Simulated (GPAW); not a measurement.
Te2Mo:

```
Te Mo
1.0
     3.51820    0.00000    0.00000
    -1.75910    3.04685    0.00000
     0.00000    0.00000   13.97360
Te Mo
4 2
Direct
  0.66667 0.33333 0.37900
  0.33333 0.66667 0.87900
  0.66667 0.33333 0.12100
  0.33333 0.66667 0.62100
  0.66667 0.33333 0.75000
  0.33333 0.66667 0.25000
```

* Program: GPAW 26.7.0
* Task: relaxation of cell and atoms
* Functional: MS2
* Potentials or basis: GPAW PAW data sets (gpaw-data 1.2.1)
* Cutoff: 600 eV
* Basis: pw
* k mesh: 5 × 5 × 2
* Occupations: fermi-dirac, width 0.05 eV
* Spin: no spin polarisation

At the start: pressure -1.4 GPa; volume 24.96 Å³/atom.

Question: Where does the relaxation end?

Answer: Over 13 steps the energy falls by 4.5 meV/atom and the volume is 25.44 Å³/atom (+1.9 %); space group P6_3/mmc (No. 194, to 0.05 Å).

The path:
```
step  energy change (eV)  largest force (eV/Å)  pressure (GPa)  volume (Å³)
   1              0.0000                0.2035           -1.36       149.79
   2             -0.0039                0.1457           -1.05       149.56
   3             -0.0100                0.0397            0.00       148.80
   4             -0.0107                0.0440            0.06       148.72
   5             -0.0173                0.0115            0.48       147.91
   6             -0.0177                0.0212            0.37       147.96
   7             -0.0181                0.0458            0.26       148.08
   8             -0.0187                0.0715            0.12       148.33
   9             -0.0202                0.1035           -0.10       149.00
  10             -0.0226                0.1180           -0.29       150.19
  11             -0.0255                0.0862           -0.30       151.75
  12             -0.0268                0.0289           -0.13       152.62
  13             -0.0269                0.0052           -0.03       152.66
```

Final structure:
```xyz
6
Lattice="3.4881 0.0000 0.0000 -1.7441 3.0208 0.0000 0.0000 0.0000 14.4885" Properties=species:S:1:pos:R:3 pbc="T T T"
Te    1.7441    1.0069    5.4243
Te    0.0000    2.0139   12.6686
Te    1.7441    1.0069    1.8199
Te    0.0000    2.0139    9.0641
Mo    1.7441    1.0069   10.8663
Mo    0.0000    2.0139    3.6221
```

Caveat: the k mesh is coarse; the real-space grid changes only in steps as the cell moves; the PAW data sets were made with another functional, which shifts forces and pressure a little.

Cost: the MS2 cell relaxation behind this (6 atoms in its input) took 36 min (wall time) on one thread of Arm Neoverse V1. The host was shared with other jobs.
